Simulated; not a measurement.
# Compressing TlPt: a fit and a missing row

TlPt, P6/mmm, a = 6.577 Å, c = 3.990 Å. The structure is a Materials Project entry; whether it is the stable form wasn't checked. The program: PBE, PAW, 420 eV, Γ-centred 6×6×10 mesh on 6 atoms, Gaussian smearing 0.10 eV; no spin polarisation. Shape and atoms are relaxed at each volume; pressure is positive in compression.

| V (Å³/atom) | P (GPa) |
| --- | --- |
| 23.418 | ? |
| 24.166 | 1.43 |
| 24.913 | 0.00 |
| 25.661 | -0.94 |
| 26.408 | -2.01 |

Take V0 = 24.913 Å³/atom, fit the third-order Birch–Murnaghan form to the other rows, and predict the missing pressure.

With the Eulerian strain f = ½[(V0/V)^(2/3) − 1] and y = P/[3f(1 + 2f)^(5/2)], the form is the line y = B0 + 1.5 B0 (B0′ − 4) f. Rows (f, y): 0.01025, 44.2; -0.00976, 33.7; -0.01905, 38.8. Means f = -0.006187, y = 38.900; Σ(Δf)² = 0.0004484, ΣΔfΔy = 0.1070; the slope is their ratio. y = 40.38 + 238.6 f GPa, so B0 = 40.4 GPa and B0′ = 4 + 2 × (238.6)/(3 × 40.38) = 7.94. At V = 23.418, f = 0.02106, y = 45.40 and P = 3.18 GPa. The run gave 3.46 GPa, so the fit is 0.28 GPa too low, 5.1 % of the span of the series, against an rms of 0.11 GPa on the fitted rows. The row lies outside the fitted range. The records show no cause, and too few rows are left to test a further term.

Spin–orbit coupling is left out, which can shift energies with elements as heavy as these.

Wall times with 6 atoms in the input, where recorded: PBE fixed-volume relaxation (4 runs), 32 to 40 s each on 2 threads of virtual AMD Turin (Zen 5); PBE cell relaxation, 1.9 min on 2 threads of Arm Neoverse N1. Each time covers all that its run computed. The hosts were shared, so the times are rough. The program was a development build.
